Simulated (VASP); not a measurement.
The system is CSO.

```
S O C
1.0
     3.29399    1.90179    2.02352
    -3.29399    1.90179    2.02352
     0.00000   -3.80357    2.02352
S O C
1 1 1
Direct
  0.54100 0.54100 0.54100
  0.99149 0.99149 0.99149
  0.79770 0.79770 0.79770
```

The cell comes from a database or a generator and needn't be the stable form of this composition.

Base run:

```yaml
Program: VASP 6.6.1
Functional: r2SCAN
Potentials_or_basis: VASP PAW PBE potentials, release 64 (S, O, C)
Cutoff: 520 eV
k_mesh: 8 × 8 × 8
Occupations: gaussian, width 0.02 eV
Spin: no spin polarisation
```

Its results: band gap on the k mesh 5.36 eV, indirect (least direct gap 5.49 eV); pressure -1.5 GPa; largest force 0.843 eV/Å.

The run is repeated on the same cell with these changes: functional from r2SCAN to PBEsol; further incar settings from ALGO = Normal; EDIFF = 1e-06; NBANDS = 15 to ALGO = Fast; EDIFF = 1e-06; NBANDS = 15. What comes out?

Band gap on the k mesh 4.91 eV, indirect (least direct gap 5.04 eV); pressure -0.4 GPa; largest force 0.199 eV/Å.

Caveats: the standard files for N, O and F lose accuracy on very short bonds; the PAW data sets were made with another functional, which shifts forces and pressure a little.

Wall time of the runs with 3 atoms in the input: PBEsol band structure, 45 s; r2SCAN band structure, 2.6 min. They ran on one MPI rank of Intel Xeon 6975P-C (Granite Rapids). Launch command: `mpirun -np 1 vasp_std > vasp.out`. The times give a sense of scale, and aren't a controlled comparison. The hosts were shared, so the times are rough.
